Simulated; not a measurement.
MgTe (F-43m) from a database of computed structures, relaxed with r2SCAN in a plane-wave code. It is cubic, F-43m (No. 216); conventional cell a = 6.466 Å, 33.80 Å³ an atom. Mg has 4 Te at 2.80 Å; Te has 4 Mg at 2.80 Å.

The axes x, y and z are those of this cell:
```xyz
2
Lattice="0.0000 3.2331 3.2331 3.2331 0.0000 3.2331 3.2331 3.2331 0.0000" Properties=species:S:1:pos:R:3 pbc="T T T"
Mg    0.0000    0.0000    0.0000
Te    4.8497    4.8497    4.8497
```

Unstrained: PBE gives a direct gap of 2.416 eV at Γ. With r2SCAN the gap is 3.104 eV and direct, at Γ. With HSE06 the gap is 3.267 eV and direct, at Γ. Meshes: PBE 8×8×8, r2SCAN 8×8×8, HSE06 6×6×6. Strains are changes of length per length. After each strain the atoms were relaxed again with r2SCAN within the symmetry that the strain leaves, so tilts or polar shifts that break it weren't tested; points keep the names that they have in the unstrained zone. Calculated for a static, non-magnetic cell.

(1) One strain changed the r2SCAN stress by xx +9.83, yy +9.83, zz +9.83 GPa (compression positive) and the gap by +0.126 eV (PBE), -0.164 eV (r2SCAN), -0.009 eV (HSE06). Which kind of strain was it, and roughly how large?

(2) Estimate what uniaxial +5.48 % along x, other directions held does to the gap.

Results:

(1) Isotropic -5.87 % on every length. The pattern of the stress gives the kind; the size needs the stiffness, so it is an estimate.

(2) PBE: the gap goes from 2.416 to 2.115 eV (-0.301 eV); with r2SCAN the top three valence levels at Γ, degenerate before, become 2+1 from the top over 166 meV. r2SCAN: the gap goes from 3.104 to 2.782 eV (-0.322 eV). HSE06: the gap goes from 3.267 to 2.942 eV (-0.325 eV). The r2SCAN energy rises by 15.1 meV an atom.

Spin-orbit coupling is left out, which matters wherever the heavy atoms make up the band edges.

The meshes of the hybrids are coarse, so their gaps aren't converged to the digits shown.

The splittings at Γ are without spin-orbit coupling, which regroups them where it is of like size or larger.

Wall time of the runs with 2 atoms in the input: PBE single point (3 runs), 1.1 to 2.4 s each; r2SCAN single point (3 runs), 2.4 to 5.5 s each; HSE06 single point (3 runs), 27 to 52 s each. They ran on 4 threads of Arm Neoverse V1 or Arm Neoverse V2. Launch command: `dft run input.yaml --threads 4 --pin off --max-ram 5529MiB --backend cpu --events-out ev --progress --plain --runs-dir out`. This isn't a like-for-like benchmark. The hosts were shared with other jobs. The program was a development build.
